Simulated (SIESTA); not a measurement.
ZrO2:

```
CELL_PARAMETERS angstrom
5.42060 0.00000 0.00000
-1.93807 5.06841 0.00000
-1.70992 -2.48582 4.88659
ATOMIC_POSITIONS crystal
Zr 0.50000 0.00000 0.00000
Zr 0.68254 0.81711 0.49966
Zr 0.31746 0.18289 0.50034
O 0.32644 0.82661 0.23045
O 0.87397 0.03165 0.28554
O 0.46460 0.62533 0.71211
O 0.12603 0.96835 0.71446
O 0.53540 0.37467 0.28789
O 0.67356 0.17339 0.76955
```

The cell comes from a database or a generator and needn't be the stable form of this composition.

Base run:

```yaml
Program: SIESTA 5.4.2
Functional: PBEsol
Potentials_or_basis: PseudoDojo 0.4 standard (PBEsol files)
Basis: DZP (energy shift 0.003 Ry; two zetas on semicore shells)
Grid_cutoff: 800 Ry
Energy_shift: 0.003 Ry
k_mesh: 6 × 6 × 6
Occupations: fermi-dirac, width 0.05 eV
Spin: no spin polarisation
```

Its results: band gap on the k mesh 3.79 eV, indirect (least direct gap 4.17 eV); pressure 2.9 GPa; largest force 0.352 eV/Å.

Task: The run is repeated on the same cell with these changes: functional from PBEsol to LDA; potentials or basis from PseudoDojo 0.4 standard (PBEsol files) to PseudoDojo 0.4 standard (LDA files). What comes out?

Result: Band gap on the k mesh 3.76 eV, indirect (least direct gap 4.14 eV); pressure -0.8 GPa; largest force 0.114 eV/Å.

Caveats: the basis of atomic orbitals isn't converged, which shifts pressures, moduli and gaps.

Wall-clock times with 9 atoms in the input: LDA band structure, 9.6 min; PBEsol band structure, 9.7 min. They ran on one thread of Intel Xeon at 2.5 GHz (Skylake/Cascade Lake). Launch command of the longer: `siesta ZrO2.fdf > ZrO2.out 2>&1`. This isn't a like-for-like benchmark. The hosts were shared with other jobs, which can slow a run.
